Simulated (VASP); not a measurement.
Wanted: the native input for a VASP 6.6.1 run.

```
Task                   : relaxation of cell and atoms
Functional             : PBEsol
Potentials or basis    : VASP PAW PBE potentials, release 64 (Sn_d, Se, S)
Cutoff                 : 600 eV
k mesh                 : 8 × 8 × 4
Occupations            : gaussian, width 0.02 eV
Spin                   : no spin polarisation
Ladder                 : gaps
Further INCAR settings : ALGO = Normal; EDIFF = 1e-06; IBRION = 2; EDIFFG = -0.01; NSW = 40; ISIF = 3
```

The structure of SnSeS lies in POSCAR:

```
SnSeS
1.0
    3.7602027100      0.0000000000      0.0000000000
   -1.8801013550      3.2564310702      0.0000000000
    0.0000000000      0.0000000000      6.3640250100
Sn Se S
1 1 1
Direct
    0.3333333333      0.6666666667      0.0076460600
    0.0000000000      0.0000000000      0.7577104000
    0.6666666667      0.3333333333      0.2346445400
```

The cell comes from a database or a generator and needn't be the stable form of this composition.

One way to write it, as run:

INCAR

```
ALGO     = Normal         # electronic algorithm
EDIFF    = 1E-6           # SCF threshold, eV
EDIFFG   = -0.01          # ionic threshold
ENCUT    = 600            # plane-wave cutoff, eV
GGA      = PS             # functional
IBRION   = 2              # ionic algorithm
ISIF     = 3              # what is computed and relaxed
ISMEAR   = 0              # smearing method
LASPH    = True           # aspherical terms in the spheres
LCHARG   = False          # write CHGCAR
LREAL    = False          # projectors in reciprocal space
LWAVE    = False          # write WAVECAR
NELM     = 100            # most SCF steps
NSW      = 40             # ionic steps
PREC     = Accurate       # precision mode
SIGMA    = 0.02           # smearing width, eV
```

KPOINTS

```
k-points
0
Gamma
  8 8 4
```

Potentials or basis: VASP PAW PBE potentials, release 64 (Sn_d, Se, S).

Run with:

```sh
$ cat potpaw_PBE.64/Sn_d/POTCAR potpaw_PBE.64/Se/POTCAR potpaw_PBE.64/S/POTCAR > POTCAR
$ mpirun -np 1 vasp_std > vasp.out
```

Results of the run:

- Relaxed volume: 24.58 Å³/atom
- Relaxed cell: a = 3.736 Å, b = 3.736 Å, c = 6.102 Å, α = 90.00°, β = 90.00°, γ = 120.00°
- Space group after relaxing (to 0.05 Å): P3m1 (No. 156)
- Energy gained by relaxing: 3.0 meV/atom
- Ionic steps: 22
- Pressure after relaxing: 0.0 GPa
- Largest force after relaxing: 0.009 eV/Å
- Band gap on the k mesh: 0.89 eV, indirect (least direct gap 1.31 eV)

Caveat: the PAW data sets were made with another functional, which shifts forces and pressure a little; spin-orbit coupling is left out, which moves the levels of the heavy elements; this functional lacks dispersion, which binds the layers, so the pressure and a relaxed spacing across them are unreliable.

Run time: 9.9 min on 1 thread of Intel(R) Xeon(R) Platinum 8259CL CPU @ 2.50GHz (Skylake/Cascade Lake), on a shared host, peak memory 0.27 GiB.
